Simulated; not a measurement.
**MgRh: strain energy, fitted**

MgRh, Pm-3m, a = 3.083 Å. The structure is a COD entry; whether it is the stable form wasn't checked. The program: PBEsol, PAW, 420 eV, Γ-centred 16×16×16 mesh on 2 atoms, Gaussian smearing 0.10 eV; no spin polarisation. Series: strain along c alone, the other axes held, atoms fixed by symmetry; x is the strain in per cent. y is the free energy over the unstrained cell, V0 = 14.647 Å³/atom.

```tsv
x (%)	y (meV/atom)
-4.5	?
-3.0	8.19
-1.5	1.97
0.0	0.00
1.5	1.75
3.0	6.81
4.5	14.78
```

**Question.** Fit y = c2 x² + c3 x³ to the other rows, turn c2 into a modulus, and predict the missing energy.

**Answer.** Least squares on the rows shown. y = 0.83623 x² − 0.023942 x³. In eV per unit strain² c2 is 8.362; this is C33 with relaxed ions (E = ½ C33 V0 ε²): 2 × 8.362 × 160.2 / (14.647) = 183 GPa. At x = -4.5 the fit asked for gives 19.12 meV/atom. The run gave 19.23 meV/atom, so the fit is 0.11 meV/atom too low, a small miss on the scale of the series.

Cost: 7 runs of about 1.2 core-minutes in all, on Arm Neoverse V1 (shared hosts).